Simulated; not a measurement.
# Co3W: tests of the settings

This session on Co3W sets out to test the plane-wave cutoff on the displaced cell.

Program: an electronic-structure code. Level of theory: DFT PBEsol, scalar-relativistic, plane waves, PAW. These are calculated values, not measurements.

2 further runs of the same task are left out: 1 that didn't finish, 1 set aside as unsound or not needed. Runs told in other sessions of the task aren't counted.

## Step 1: The structure to begin with

It takes space group Pm-3m (No. 221, cubic). The conventional cell has a = 3.567 Å, b = 3.567 Å, c = 3.567 Å, α = 90.00°, β = 90.00°, γ = 90.00°. Co (site symmetry 4/mmm) is surrounded by 8 Co at 2.52 Å and 4 W at 2.52 Å. W (site symmetry m-3m) is surrounded by 12 Co at 2.52 Å.

Structure file:

```
Co W
1.0
     3.56687    0.00000    0.00000
     0.00000    3.56687    0.00000
     0.00000    0.00000    3.56687
Co W
3 1
Direct
  0.50000 0.50000 0.00000
  0.50000 0.00000 0.50000
  0.00000 0.50000 0.50000
  0.00000 0.00000 0.00000
```

The structure comes from the Materials Project (structure only); it is used as listed.

## Step 2: The base run, which the others are set against

input.yaml

```yaml
crystal:
  lattice:
    - [3.5668730067, 0.0, 0.0]
    - [0.0, 3.5668730067, 0.0]
    - [0.0, 0.0, 3.5668730067]
  atoms:
    - { symbol: Co, position: [0.5, 0.5, 0.0], spin: -0.24 }
    - { symbol: Co, position: [0.5, 0.0, 0.5], spin: -0.24 }
    - { symbol: Co, position: [0.0, 0.5, 0.5], spin: -0.24 }
    - { symbol: W, position: [0.0, 0.0, 0.0] }
basis:
  ecutwfc: 420
kpoints:
  mp_grid: { grid: [12, 12, 12] }
hamiltonian:
  xc: pbesol
scf:
  occupations: { method: gaussian, width: 0.1 }
output:
  forces: true
  stress: true
  eigenvalues: true
  populations: true
  write_density: true
  write_potential: true
  elf: true
  volumetric_format: npy
magnetization:
  spin_polarized: true
```

It was run beforehand and gave: -6383.9798 eV/atom at zero smearing, pressure -4.07 GPa, largest force 0.000 eV/Å, no gap on the mesh, site moments Co -0.25 (×3), W +0.07 μB, in 12 SCF cycles and 34 s.

The runs on the displaced cell use a copy made earlier, with the atoms moved and the axes strained (about 1 %) at random, so that forces and shear stress do not vanish.

## Step 3: Plane-wave cutoff on the displaced cell set to 200 eV

input.yaml

```yaml
crystal:
  lattice:
    - [3.5454491167, -0.0045701451, 0.0132069141]
    - [-0.0045701451, 3.5840370122, 0.0089892054]
    - [0.0132069141, 0.0089892054, 3.5943167274]
  atoms:
    - { symbol: Co, position: [0.503504538, 0.5486693156, -0.0479906039], spin: -0.33 }
    - { symbol: Co, position: [0.4855240744, 0.0130227705, 0.4578630406], spin: -0.35 }
    - { symbol: Co, position: [0.014950078, 0.5009312238, 0.476556018], spin: -0.36 }
    - { symbol: W, position: [0.0235568831, -0.0428277172, 0.0334522501] }
basis:
  ecutwfc: 200
kpoints:
  mp_grid: { grid: [8, 8, 8] }
hamiltonian:
  xc: pbesol
scf:
  occupations: { method: gaussian, width: 0.1 }
output:
  forces: true
  stress: true
  eigenvalues: true
  populations: true
magnetization:
  spin_polarized: true
```

Run with:

```bash
> dft run input.yaml --threads 1 --pin off --max-ram 2560MiB --backend cpu --events-out ev --progress --plain --runs-dir out
```

Further runs follow: plane-wave cutoff on the displaced cell: 250 eV; plane-wave cutoff on the displaced cell set to 300 eV; plane-wave cutoff on the displaced cell set to 350 eV.

What results come out of these runs, taken together?

**Answer**, as computed:

```
                                                                        quantity                                   value
plane-wave cutoff on the displaced cell: within 10 and 1 meV/atom of 420 eV from  none of the others; none of the others
```

What this shows: The last step in the plane-wave cutoff on the displaced cell still changes the energy by 40.9 meV/atom: the series is not settled to 1 meV/atom. Much of this error cancels in differences between similar cells. The pressure is off by up to 49.2 GPa. Forces come within 0.01 eV/Å only at the reference itself. The cell's moment varies from 0.33 to 0.85 μB over the series. Spin-orbit coupling is left out for W. The settings are coarse, so take the values as rough.

Cost: 5 of the runs behind this (PBEsol single point; inputs of 4 atoms) needed 33 s to 2.7 min of wall time each (median 2 min), on one thread of Arm Neoverse V1 or Intel Xeon Platinum 8259CL (Skylake/Cascade Lake). The hosts were shared, and the program was a development build.
